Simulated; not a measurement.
Crystal: GaN.

```
Ga N
1.0
     0.00000    2.25350    2.25350
     2.25350    0.00000    2.25350
     2.25350    2.25350    0.00000
Ga N
1 1
Direct
  0.00000 0.00000 0.00000
  0.25000 0.25000 0.25000
```

The cell is a database's computed one.

A run of the program on this cell left the log below. Logs are shortened: lines on timing, memory, paths and dates and some standing lists are left out, and cuts for length are marked.

```text
Warning: RAYON_NUM_THREADS=1 ignored (pool sized by the plan → 1); use --threads N
LAPW: plane waves up to 10.523 Å⁻¹, error target 1.0e-3 eV per atom; Dirac's equation on spinors; N in spheres of 0.857 Å, 7 of its electrons in bands; Ga in spheres of 1.095 Å, 21 of its electrons in bands (how accurate: hamiltonian.pseudopotentials.lapw.basis_error, Limitations)
Engine: dft, x86_64-unknown-linux-gnu
Pseudopotentials: kind: all_electron
Pseudopotential: Ga, LAPW, valence charge 21, lapw/all_electron/dirac/gaussian/Ga, Dirac's equation, gaussian nucleus
Pseudopotential: N, LAPW, valence charge 7, lapw/all_electron/dirac/gaussian/N, Dirac's equation, gaussian nucleus
Functional definition: SPW92
  exchange = slater_x
  correlation = pw_c
non-collinear run that drives no moment, with spin-orbit: no starting moment large enough to seed its density (crystal.atoms[].spin), no starting occupations that ask for one, no magnetisation constraint and no magnetic field, so the semilocal B_xc is pinned to zero
Crystal: 2 atoms, lattice volume = 22.888 Å³
Basis set: ecut = 421.8584852107361 eV, 459 PW (Γ), exchange–correlation at level 2
Bands: 36, of which v1, the nominal top of the filled ones, is band 28 counted from 1 (27 counted from 0)
Symmetry: 24 space group operations + 24 with time reversal
Magnetic group: BNS 216.75 (UNI 1577), of the structure as read, at distance tolerance 2.8e-5 Å
k-points: 20 of 343 (time reversal used)
Non-local potential: Ga, projectors of the file, none
Non-local potential: N, projectors of the file, none
Initial density: superposition of atomic densities (chi_scale 0.1, normalization cell, long waves kept (reshape's long-wave potential 0.00 eV rms))
Initial wavefunctions: plane waves of lowest kinetic energy (no species holds an atomic orbital)
[... 16 lines left out ...]
Absolute magnetization: 0.0000 μB (∫|m|)
  site 0: m = (+0.0000, +0.0000, +0.0000) μB, |m| = 0.0000 μB  (R = 1.09 Å)
  site 1: m = (+0.0000, +0.0000, +0.0000) μB, |m| = 0.0000 μB  (R = 0.86 Å)
Free energy (F): -54307.381632 eV
Harris-Foulkes:  -54307.381632 eV  (|F-HF|=1.83e-9)
Internal energy: -54307.381632 eV  (E = F + TS)
E sigma→0 (E₀):  -54307.381632 eV
Fermi energy:    11.939855 eV
--- Per-component energies (eV) ---
  E_band       = -1451.570821
  E_kinetic    = 55324.372517
  E_xc         = -2160.716376
  E_electrostatic = -107471.037772  (all electrons and nuclei)
  E_smearing   = -0.000000  (= −TS)
  E_closure    = 0.000000  (closes the sum)
  E_atoms      = -54293.427122  (free atoms, spherical and without spin; not in F)
  Σ components = -54307.381632   (vs F -54307.381632, Δ=0.00e0)
  Basis errors (estimates in eV, not in F): energy 4.5e-4 per atom: plane waves 4.2e-4 (2.5e-4 summed), levels above the bands 3.8e-100, relativity 5.9e-9, radial functions 3.0e-5, core shells 1.2e-9; eigenvalues (radial functions only) 9.1e-6; not estimated: angular momenta, meshes, grids; target (lapw.basis_error) 1.0e-3; muffin-tin radii N 0.857 Å, Ga 1.095 Å
--- Forces (eV/Å), atoms counted from 1 ---
  atom   1  Ga    -0.00000000     0.00000000     0.00000000
  atom   2  N      0.00000000    -0.00000000     0.00000000
  max |Σ_I F_I| component: 5.09e-17 eV/Å
--- Stress (GPa, compression-positive) ---
       -6.344141       0.000000       0.000000
        0.000000      -6.344141       0.000000
        0.000000       0.000000      -6.344141
  P = ⅓ Tr σ = -6.3441 GPa (-63.441 kbar)
--- Band table (eV; the first three rows and the last of 20) ---
  k-point 0: bands = ["-360.7563", "-360.7563", "-130.1265", "-130.1265", "-83.8288", "-83.8288", "-80.1938", "-80.1938", "-80.1938", "-80.1938", "-4.7649", "-4.7649", "-2.7244", "-2.7244", "-2.7244", "-2.7244", "-2.3661", "-2.3661", "-2.1283", "-2.1283", "-2.1283", "-2.1283", "11.0330", "11.0330", "11.0461", "11.0461", "11.0461", "11.0461", "12.7782", "12.7782", "20.9300", "20.9300", "21.2636", "21.2636", "21.2636", "21.2636"]
  k-point 1: bands = ["-360.7563", "-360.7563", "-130.1265", "-130.1265", "-83.8289", "-83.8289", "-80.1940", "-80.1940", "-80.1938", "-80.1938", "-4.5507", "-4.5507", "-2.7246", "-2.6999", "-2.6531", "-2.6531", "-2.3207", "-2.3207", "-2.1296", "-2.1261", "-2.1261", "-2.1017", "9.1991", "9.1991", "10.8255", "10.8255", "10.8343", "10.8432", "14.1009", "14.1009", "20.2841", "20.2841", "21.3506", "21.3506", "21.5517", "21.5526"]
  k-point 2: bands = ["-360.7563", "-360.7563", "-130.1265", "-130.1265", "-83.8291", "-83.8291", "-80.1945", "-80.1945", "-80.1940", "-80.1940", "-4.1493", "-4.1493", "-2.7085", "-2.6781", "-2.4384", "-2.4384", "-2.2435", "-2.2435", "-2.0948", "-2.0603", "-1.8776", "-1.8776", "6.4998", "6.4998", "10.3976", "10.3976", "10.4138", "10.4245", "15.2505", "15.2505", "19.5602", "19.5602", "21.5063", "21.5063", "21.6774", "21.6774"]
  k-point 19: bands = ["-360.7563", "-360.7563", "-130.1264", "-130.1264", "-83.8296", "-83.8295", "-80.1950", "-80.1949", "-80.1946", "-80.1946", "-3.8418", "-3.7571", "-2.6145", "-2.5544", "-2.5269", "-2.2201", "-2.2043", "-2.1423", "-2.0847", "-2.0480", "-0.1660", "-0.0859", "5.1864", "5.1947", "6.8133", "6.8610", "8.2222", "8.2662", "16.9591", "16.9702", "18.9636", "18.9662", "21.1492", "21.2274", "22.5581", "22.6217"]
```

**Question.** Write the input and the command behind it.

**Answer.** Band structure with LDA, spin-orbit coupling, no magnetisation. The files as run (others can give the same):

input.yaml
```yaml
crystal:
  lattice:
    - [0.0, 2.2535006075, 2.2535006075]
    - [2.2535006075, 0.0, 2.2535006075]
    - [2.2535006075, 2.2535006075, 0.0]
  atoms:
    - { symbol: Ga, position: [0.0, 0.0, 0.0] }
    - { symbol: "N", position: [0.25, 0.25, 0.25] }
kpoints:
  mp_grid: { grid: [7, 7, 7] }
  band_path:
    path:
      - [0.0, 0.0, 0.0]
      - [0.5, 0.0, 0.5]
      - [0.5, 0.25, 0.75]
      - [0.375, 0.375, 0.75]
      - [0.0, 0.0, 0.0]
      - [0.5, 0.5, 0.5]
      - [0.625, 0.25, 0.625]
      - [0.5, 0.25, 0.75]
    npoints: 12
scf:
  occupations: { method: fermi_dirac, width: 0.05 }
hamiltonian:
  xc: lda
  pseudopotentials: { kind: all_electron, lapw: { basis_error: 0.001 } }
magnetization:
  noncollinear: true
  spin_orbit: true
output:
  forces: true
  stress: true
  eigenvalues: true
```

Potentials or basis: all-electron LAPW, relativistic spinors.
Run with:
```bash
$ dft run input.yaml --threads 1 --pin off --max-ram 3072MiB --backend cpu --events-out ev --progress --plain --runs-dir out
```

Time and hardware: the LDA band structure with spin-orbit coupling behind this (2 atoms in its input) took 61 s of wall time on one thread of Intel Xeon at 2.7 GHz, with a peak memory of 0.42 GiB. The host was shared with other jobs. The program was a development build.
